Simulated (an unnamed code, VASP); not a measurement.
## Two plane-wave programs on ZrS2

INCAR

```
SYSTEM = ZrS2
PREC     = Accurate       ! precision mode
ENCUT    = 520            ! plane-wave cutoff, eV
EDIFF    = 1E-6           ! SCF threshold, eV
ISMEAR   = 0              ! smearing method
SIGMA    = 0.05           ! smearing width, eV
LREAL    = .FALSE.        ! projectors in reciprocal space
LASPH    = .TRUE.         ! aspherical terms in the spheres
NELM     = 100            ! most SCF steps
ALGO     = Fast           ! electronic algorithm
ISIF     = 2              ! what is computed and relaxed
LWAVE    = .FALSE.        ! write WAVECAR
LCHARG   = .FALSE.        ! write CHGCAR
GGA      = PS             ! functional
NBANDS   = 19             ! bands
```

Contents of KPOINTS:

```
Automatic mesh
0
G
  9 9 6
  0 0 0
```

The input POSCAR:

```
ZrS2
1.0
    3.6278318689      0.0000000000      0.0000000000
   -1.8139159344      3.1417945591      0.0000000000
    0.0000000000      0.0000000000      5.8856979426
Zr S
1 2
Direct
    0.0000000000      0.0000000000      0.0000000000
    0.2842942542      0.5685885085      0.2105046427
    0.6176275876      0.2352551752      0.7168737431
```

Input for the unnamed code:

```yaml
crystal:
  lattice:
    - [3.6278318689, 0.0, 0.0]
    - [-1.8139159344, 3.1417945591, 0.0]
    - [0.0, 0.0, 5.8856979426]
  atoms:
    - { symbol: Zr, position: [0.0, 0.0, 0.0] }
    - { symbol: S, position: [0.2842942542, 0.5685885085, 0.2105046427] }
    - { symbol: S, position: [0.6176275876, 0.2352551752, 0.7168737431] }
basis:
  ecutwfc: 420
kpoints:
  mp_grid: { grid: [9, 9, 6] }
hamiltonian:
  xc: pbesol
scf:
  occupations: { method: gaussian, width: 0.05 }
output:
  forces: true
  stress: true
  eigenvalues: true
```

Change from the starting cell: all S atoms moved +0.375 Å, as atom 2 towards its neighbour atom 1 (Zr) at 2.549 Å.

Alike in both runs: task single point; functional PBEsol; k mesh 9 × 9 × 6; occupations gaussian, width 0.05 eV; no spin polarisation.

```csv
,VASP,unnamed code
version,VASP 6.6.1,unnamed code
potentials or method,"VASP PAW PBE potentials, release 64 (Zr_sv, S)","scalar-relativistic, plane waves, PAW"
plane-wave cutoff (eV),520,420
valence electrons in the cell,24,24
```

|  | VASP | unnamed code | unnamed code less VASP |
| --- | --- | --- | --- |
| gap on the k mesh at the Fermi level (eV) | 0.64 | 0.64 | 0.000 |
| least direct gap on the mesh (eV) | 1.45 | 1.44 | -0.006 |
| pressure (GPa) | 5.5 | 5.5 | -0.05 |
| largest component of the traceless stress (GPa) | 10.53 | 10.48 | -0.043 |
| rms of the force components (eV/Å) | 2.524 | 2.513 | -0.0113 |

Atom by atom the forces differ by 0.013 eV/Å (rms over components).

Caveats: the PAW data sets were made with another functional, which shifts forces and pressure a little (VASP); an odd mesh through Γ misses points on the zone boundary, where band edges often lie; this functional lacks dispersion, which binds the layers, so the pressure and a relaxed spacing across them are unreliable.
